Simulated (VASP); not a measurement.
# CSO under changes of volume

One of the cells (17.742 Å³/atom); the others are scaled copies at fixed shape and fractional positions:

```
S O C
1.0
     2.86652    1.65499    1.86995
    -2.86652    1.65499    1.86995
     0.00000   -3.30997    1.86995
S O C
1 1 1
Direct
  0.52345 0.52345 0.52345
  0.00769 0.00769 0.00769
  0.79905 0.79905 0.79905
```

The cell comes from a database or a generator and needn't be the stable form of this composition.

```yaml
Program: VASP 6.6.1
Functional: LDA
Potentials_or_basis: VASP PAW LDA potentials, release 64 (S, O, C)
Cutoff: 520 eV
k_mesh: 6 × 6 × 6
Occupations: gaussian, width 0.02 eV
Spin: no spin polarisation
```

| volume (Å³/atom) | energy over the lowest point (meV/atom) | pressure (GPa) | gap on the mesh (eV) | largest force (eV/Å) |
| --- | --- | --- | --- | --- |
| 17.033 | 10.51 | 4.5 | 4.34 | 1.777 |
| 17.387 | ? | ? | ? | ? |
| 17.742 | 0.00 | 0.1 | 4.27 | 0.040 |
| 18.097 | 1.61 | -1.8 | 4.23 | 0.746 |
| 18.452 | 7.22 | -3.5 | 4.19 | 1.482 |

**Question.** What does the run at 17.387 Å³/atom give?

**Answer.** Energy over the lowest point 2.83 meV/atom; pressure 2.2 GPa; gap on the mesh 4.31 eV; largest force 0.880 eV/Å.

Worked out: A Birch-Murnaghan fit of order 2 (a polynomial in V^(-2/3)) to the other rows has its minimum at 17.78 Å³/atom with B0 = V·E''(V) = 99 GPa at fixed shape and positions, which overstates the stiffness. It gives 2.82 meV/atom at 17.387 Å³/atom, against the run's 2.83, and -dE/dV = 2.3 GPa, against 2.2. A straight line through the other rows of the gap, of slope -1.87 eV per unit of ln V, gives 4.30 eV, against the run's 4.31.

Energies are extrapolated to zero smearing.

Caveats: the standard files for N, O and F lose accuracy on very short bonds; forces of over 1 eV/Å show positions far from the minimum, so gaps and moduli don't describe the material at rest (some runs).

A mesh can miss the band edges.

Cost: 5 timed runs behind this (LDA equation of state; inputs of 3 atoms) needed 17 to 26 s of wall time each (median 19 s), on one MPI rank of Intel Xeon Platinum 8259CL (Skylake/Cascade Lake). Launch command: `mpirun -np 1 vasp_std > vasp.out`. The hosts were shared, so the times are rough.
